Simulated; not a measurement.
## Run on MnSe (I4/mmm) — stretched by 7 % along z at fixed volume; spin–orbit coupling, moments along [001]

Computed with DFT, PBE, PAW with the program's default frozen-core files, fully relativistic files with spin-orbit coupling.

Command: `dft run input.yaml --threads 2 --pin off --max-ram 4096MiB --backend cpu --events-out ev --progress --plain --runs-dir out`

```yaml
crystal:
  lattice:
    - [0.0, 2.6295232501, 2.9104]
    - [2.6295232501, 0.0, 2.9104]
    - [2.6295232501, 2.6295232501, 0.0]
  atoms:
    - { symbol: Mn, position: [0.0, 0.0, 0.0], spin: 4.2, spin_axis: [0.0, 0.0, 1.0] }
    - { symbol: Se, position: [0.5, 0.5, 0.5] }
magnetization:
  noncollinear: true
  spin_orbit: true
kpoints:
  mp_grid: { grid: [10, 10, 10] }
scf:
  occupations: { method: fermi_dirac, width: 0.05 }
  convergence: { dr2_threshold: 1.0e-09 }
  max_iter: 120
  lower_state_search: "off"
hamiltonian:
  xc: pbe
  pseudopotentials: { kind: paw_fr }
output:
  eigenvalues: false
  hubbard: { sites: [{ species: Mn, l: d }] }
```

The program prints:

```
settings of this run that can trade accuracy for cost: output.eigenvalues: false. Do not mix this run's numbers with those of runs without the same settings; the input reference describes each key
Engine: dft
Pseudopotentials: kind: paw_fr
Pseudopotential: Mn, paw_fr, valence charge 15, recommended cutoff 420 eV (normal), Mn.paw#standard-fr
Pseudopotential: Se, paw_fr, valence charge 16, recommended cutoff 420 eV (normal), Se.paw#standard-fr
Functional definition: PBE
  parameter kappa = 0.804
  parameter beta = 0.06672455060314922
  exchange = pbe_x(kappa = kappa, mu = beta*pi^2/3)
  correlation = pbe_c(beta = beta)
Crystal: 2 atoms, lattice volume = 40.247 Å³
Basis set: ecut = 420 eV, 797 PW (Γ)
Bands: 40, of which v1, the nominal top of the filled ones, is band 31 counted from 1 (30 counted from 0)
Symmetry: 8 space group operations + 8 with time reversal
Magnetic group: BNS 139.537 (UNI 1197), of the structure as read, at distance tolerance 3.4e-5 Å
k-points: 102 of 1000 (time reversal used)
Projection manifold: j_resolved (fully-relativistic pseudo-atomic orbitals)
Non-local potential: Mn, projectors of the file, l = 0: 3, l = 1: 4, l = 2: 6, l = 3: 2
Non-local potential: Se, projectors of the file, l = 0: 2, l = 1: 4, l = 2: 6, l = 3: 2
PAW form: soft (Blöchl's): semilocal exchange-correlation on the pseudo side does not see the compensation charge
PAW one-centre angular grid: Mn, 590 points (default); XC on 64 Gauss nodes
PAW one-centre angular grid: Se, 590 points (default); XC on 96 Gauss nodes
Initial density: superposition of atomic densities (chi_scale 0.1, normalization cell, long waves kept (reshape's long-wave potential 0.00 eV rms))
Starting moments: Σ|m| = 4.2 μB on 1 of 2 sites
Initial wavefunctions: pseudopotential atomic-orbital guess
Functional: x = pbe(κ = 0.804, μ = 0.2195149727645171), c = pbe(β = 0.06672455060314922)
SCF iter   1: F=—  HF=-9373.793082 eV  |F-HF|=—  |Δ(HF+E_count)|=         —  Δρ=3.73e-1  dr2=6.48e1  dr2_m=4.36e0  ethr=3.10e-3  |M|=1.95e0 ∫|m|=2.16e0 μB  |m|>n=0.0e0 m-floor=0.0e0 τ_xc=0.0e0 mc-row=0.0e0  β_m=0.30  ⟨swp⟩=7.9  Hψ=19552  notcnv=0  defer=4
preconditioner: auto → Kerker (q_TF=auto, 2.612 Å⁻¹)  [metal: Δε(μ)=0.000 eV  Ē_g=7.529 eV  σ=0.050 eV  W_gap=0.00  n_scr=14 (ndim 8)  ℏωp=21.1 eV  f_vac=0.000  D(μ)=5.72/eV (n_scr^D=88)]
spin=Noncollinear: Kerker preconditioning applied to the charge; magnetization (m_x, m_y, m_z) channels mix plain (no charge-response kernel on spin).
SCF iter   2: F=—  HF=-9369.022409 eV  |F-HF|=—  |Δ(HF+E_count)|=    4.77e0  Δρ=9.21e-2  dr2=1.76e0  dr2_m=3.09e-1  ethr=3.10e-3  |M|=4.33e0 ∫|m|=4.34e0 μB  |m|>n=0.0e0 m-floor=0.0e0 τ_xc=3.1e-4 mc-row=0.0e0  β_m=1.00  ⟨swp⟩=4.0  Hψ=10741  notcnv=0  defer=137
SCF iter   3: F=—  HF=-9368.686299 eV  |F-HF|=—  |Δ(HF+E_count)|=   3.36e-1  Δρ=4.41e-2  dr2=3.65e-1  dr2_m=6.89e-2  ethr=3.10e-3  |M|=4.54e0 ∫|m|=4.54e0 μB  |m|>n=0.0e0 m-floor=0.0e0 τ_xc=1.4e-3 mc-row=0.0e0  β_m=1.00  ⟨swp⟩=3.1  Hψ=7972  notcnv=0  defer=79
SCF iter   4: F=—  HF=-9368.677939 eV  |F-HF|=—  |Δ(HF+E_count)|=   8.36e-3  Δρ=2.13e-2  dr2=1.72e-1  dr2_m=1.61e-2  ethr=1.18e-3  |M|=4.53e0 ∫|m|=4.53e0 μB  |m|>n=0.0e0 m-floor=0.0e0 τ_xc=2.2e-3 mc-row=0.0e0  β_m=0.30  ⟨swp⟩=3.1  Hψ=9208  notcnv=0  defer=78
Mixer restart at iter 4: flushing history
spin-set hold released at iteration 4 (site moments contracting): the magnetisation degrees of freedom join the quasi-Newton model from the next iteration; the mixer history was flushed
SCF iter   5: F=—  HF=-9368.729487 eV  |F-HF|=—  |Δ(HF+E_count)|=   5.15e-2  Δρ=1.25e-2  dr2=2.41e-2  dr2_m=1.45e-2  ethr=5.54e-4  |M|=4.59e0 ∫|m|=4.59e0 μB  |m|>n=0.0e0 m-floor=0.0e0 τ_xc=2.8e-3 mc-row=0.0e0  β_m=0.52  ⟨swp⟩=3.0  Hψ=6039  notcnv=0  defer=78
SCF iter   6: F=—  HF=-9368.814928 eV  |F-HF|=—  |Δ(HF+E_count)|=   8.54e-2  Δρ=8.52e-3  dr2=6.79e-3  dr2_m=6.70e-3  ethr=7.77e-5  |M|=4.63e0 ∫|m|=4.64e0 μB  |m|>n=0.0e0 m-floor=0.0e0 τ_xc=3.8e-3 mc-row=0.0e0  β_m=0.67  ⟨swp⟩=2.0  Hψ=8413  notcnv=0  defer=76
SCF iter   7: F=—  HF=-9368.825421 eV  |F-HF|=—  |Δ(HF+E_count)|=   1.05e-2  Δρ=1.47e-3  dr2=9.74e-4  dr2_m=2.00e-4  ethr=2.19e-5  |M|=4.67e0 ∫|m|=4.67e0 μB  |m|>n=0.0e0 m-floor=0.0e0 τ_xc=4.7e-3 mc-row=0.0e0  β_m=0.80  ⟨swp⟩=2.1  Hψ=8025  notcnv=0  defer=76
SCF iter   8: F=—  HF=-9368.825910 eV  |F-HF|=—  |Δ(HF+E_count)|=   4.89e-4  Δρ=5.57e-4  dr2=1.27e-4  dr2_m=3.50e-7  ethr=3.14e-6  |M|=4.66e0 ∫|m|=4.67e0 μB  |m|>n=0.0e0 m-floor=0.0e0 τ_xc=4.9e-3 mc-row=0.0e0  β_m=0.90  ⟨swp⟩=2.0  Hψ=5161  notcnv=0  defer=76
SCF iter   9: F=—  HF=-9368.825972 eV  |F-HF|=—  |Δ(HF+E_count)|=   6.21e-5  Δρ=1.24e-4  dr2=8.11e-6  dr2_m=5.81e-7  ethr=4.09e-7  |M|=4.66e0 ∫|m|=4.67e0 μB  |m|>n=0.0e0 m-floor=0.0e0 τ_xc=5.0e-3 mc-row=0.0e0  β_m=0.95  ⟨swp⟩=2.0  Hψ=5324  notcnv=0  defer=76
SCF iter  10: F=—  HF=-9368.825977 eV  |F-HF|=—  |Δ(HF+E_count)|=   4.71e-6  Δρ=8.78e-5  dr2=2.02e-6  dr2_m=5.74e-8  ethr=2.61e-8  |M|=4.66e0 ∫|m|=4.67e0 μB  |m|>n=0.0e0 m-floor=0.0e0 τ_xc=5.0e-3 mc-row=0.0e0  β_m=0.97  ⟨swp⟩=2.0  Hψ=5345  notcnv=0  defer=76
SCF iter  11: F=—  HF=-9368.825978 eV  |F-HF|=—  |Δ(HF+E_count)|=   9.43e-7  Δρ=2.02e-5  dr2=1.10e-7  dr2_m=3.78e-8  ethr=6.53e-9  |M|=4.66e0 ∫|m|=4.67e0 μB  |m|>n=0.0e0 m-floor=0.0e0 τ_xc=5.0e-3 mc-row=0.0e0  β_m=0.80  ⟨swp⟩=2.0  Hψ=6698  notcnv=0  defer=76
SCF iter  12: F=—  HF=-9368.825978 eV  |F-HF|=—  |Δ(HF+E_count)|=   1.65e-7  Δρ=8.45e-6  dr2=2.47e-8  dr2_m=2.37e-9  ethr=3.54e-10  |M|=4.66e0 ∫|m|=4.67e0 μB  |m|>n=0.0e0 m-floor=0.0e0 τ_xc=5.0e-3 mc-row=0.0e0  β_m=0.90  ⟨swp⟩=2.0  Hψ=6712  notcnv=0  defer=76
SCF iter  13: F=—  HF=-9368.825978 eV  |F-HF|=—  |Δ(HF+E_count)|=   1.83e-8  Δρ=4.87e-6  dr2=9.57e-9  dr2_m=1.05e-10  ethr=7.97e-11  |M|=4.66e0 ∫|m|=4.67e0 μB  |m|>n=0.0e0 m-floor=0.0e0 τ_xc=5.0e-3 mc-row=0.0e0  β_m=0.95  ⟨swp⟩=2.5  Hψ=6642  notcnv=0  defer=76
SCF iter  14: F=-9368.825978 eV  HF=-9368.825978 eV  |F-HF|=1.96e-10  |Δ(HF+E_count)|=  7.06e-10  Δρ=9.79e-7  dr2=2.50e-10  dr2_m=2.57e-12  ethr=3.23e-12  |M|=4.66e0 ∫|m|=4.67e0 μB  |m|>n=0.0e0 m-floor=0.0e0 τ_xc=5.0e-3 mc-row=0.0e0  ⟨swp⟩=2.0  Hψ=11394  notcnv=0
SCF 1 converged in 14 iterations: F = -9368.825978 eV  dr2 = 2.50e-10
  greatest PAW one-centre occupation: 1.001 electrons in one spin orbital (limit 2), on the Mn atom at site 0 (counted from 0), in its partial waves of l = 1
SCF converged after 14 iterations
Magnetization: |M| = 4.6622 μB,  M = (-0.0000, -0.0000, +4.6622) μB
Absolute magnetization: 4.6626 μB (∫|m|, with the PAW one-centre terms)
  site 0: m = (-0.0000, -0.0000, +4.1770) μB, |m| = 4.1770 μB  (R = 1.08 Å)
  site 1: m = (+0.0000, -0.0000, +0.1077) μB, |m| = 0.1077 μB  (R = 1.08 Å)
Free energy (F): -9368.825978 eV
Harris-Foulkes:  -9368.825978 eV  (|F-HF|=1.96e-10)
Internal energy: -9368.818382 eV  (E = F + TS)
E sigma→0 (E₀):  -9368.822180 eV
Entropy (-TS):   -0.007596 eV (-3.798 meV/atom)
Fermi energy:    11.190594 eV
--- Per-component energies (eV) ---
  E_band       = -648.636238
  E_kinetic    = 418.486471
  E_local      = -4430.158243  (includes V_loc(G=0)·N_el)
  E_nonlocal   = -343.083400
  E_hartree    = 2018.597426
  E_xc         = -215.244819
  E_vxc        = -240.155805  (∫ρ·V_xc dr)
  E_paw        = -3219.097694  (= ΣΔE_a)
  E_vpaw       = -90.920382  (= ΣTr[D̂ρ^β])
  E_aug_tail   = -0.000589  (compensation charges beyond the density's cutoff)
  E_ewald      = -3598.317534
  E_smearing   = -0.007596  (= −TS)
  E_closure    = 0.000000  (closes the sum)
  Σ components = -9368.825978   (vs F -9368.825978, Δ=0.00e0)
--- Occupation matrices: 1 shell (Löwdin-built; ε = 2.00e-2, provisional) ---
  Mn0 d_3D: site group D4h (4/mmm)
  Mn0 d_3D spinor Tr n = 5.4908  λ = 0.081 0.083 0.111 0.125 0.184 0.936 0.984 0.995 0.996 0.996  [2× xz 0.50 (T2g 1.00) E1/2g(0.50) | 2× z2 0.50 (Eg 0.50) E1/2g(0.50) | x2-y2 0.99 (Eg 0.99) E3/2g(1.00) | x2-y2 1.00 (Eg 1.00) E3/2g(1.00) | 4× xz 0.25 (T2g 0.75) E1/2g(0.50)]
  Tr n, λ and their labels are of the run-group-symmetrised matrices; stabiliser: 16 of 32 elements of G0×{1,Θ} (closed), max defect 2.7e-15 at τ = 4.2e-3
settings of this run that can trade accuracy for cost: output.eigenvalues: false. Do not mix this run's numbers with those of runs without the same settings; the input reference describes each key
```

occupations.tsv:

```
# site	symbol	l	channel	k	occupation	cluster	real_ylm_label	real_ylm_weight	cubic_label	cubic_weight	pseudocubic_irrep	site_irrep	w_site_irrep	cell_site_irrep	w_cell_site_irrep
# site_irrep/w_site_irrep = the cluster's dominant irrep under the shell's site group (Mulliken, in the setting of the per-shell frame z, x; double-valued rows on a spinor block under rep=spin_orbital) and its weight, the cluster's purity; - without a site group
# cell_site_irrep/w_cell_site_irrep = the same under the site's group on the run's cell, the crystal's operations that keep its lattice, with its own per-shell comment where it differs; - as there, and where that group is no smaller or either group is refused
# basis = Löwdin-built
# labels = run-group-symmetrised matrices
# epsilon = 0.02 provisional = true under_converged = false
# stabiliser = 16/32 closed max_defect = 2.6549e-15 tolerance = 0.0042426
# site 0 Mn l=2_3D: orbit=0, site group D4h (4/mmm), |G|=16, z=[0.000000, 0.000000, 1.000000], x=[0.707107, 0.707107, 0.000000], rep=spin_orbital
0	Mn	2_3D	spinor	0	0.080936	0	xz	0.4999	xz	0.4999	T2g	E1/2g	0.5000	-	-
0	Mn	2_3D	spinor	1	0.083125	0	xz	0.4999	xz	0.4999	T2g	E1/2g	0.5000	-	-
0	Mn	2_3D	spinor	2	0.110523	1	z2	0.4999	z2	0.4999	Eg	E1/2g	0.5000	-	-
0	Mn	2_3D	spinor	3	0.124765	1	z2	0.4999	z2	0.4999	Eg	E1/2g	0.5000	-	-
0	Mn	2_3D	spinor	4	0.183638	2	x2-y2	0.9932	x2-y2	0.9932	Eg	E3/2g	1.0000	-	-
0	Mn	2_3D	spinor	5	0.935852	3	x2-y2	0.9999	x2-y2	0.9999	Eg	E3/2g	1.0000	-	-
0	Mn	2_3D	spinor	6	0.984478	4	xz	0.2500	xz	0.2500	T2g	E1/2g	0.5000	-	-
0	Mn	2_3D	spinor	7	0.995454	4	xz	0.2500	xz	0.2500	T2g	E1/2g	0.5000	-	-
0	Mn	2_3D	spinor	8	0.995994	4	xz	0.2500	xz	0.2500	T2g	E1/2g	0.5000	-	-
0	Mn	2_3D	spinor	9	0.996005	4	xz	0.2500	xz	0.2500	T2g	E1/2g	0.5000	-	-
# Tr n = 5.490770
```

Site moments (μB): Mn1 (0.00, 0.00, 4.18); Se2 (0.00, 0.00, 0.11). Cell moment 4.66 μB.

The runs typed with the search for lower states off end where their start leads. These are results for the start and cell typed. The real compound can order otherwise, in a larger cell, or not at all, since semilocal functionals at zero temperature often overstate magnetism.

It took 29 s on 2 threads of Arm Neoverse V2 (shared host), peak memory 0.63 GiB.
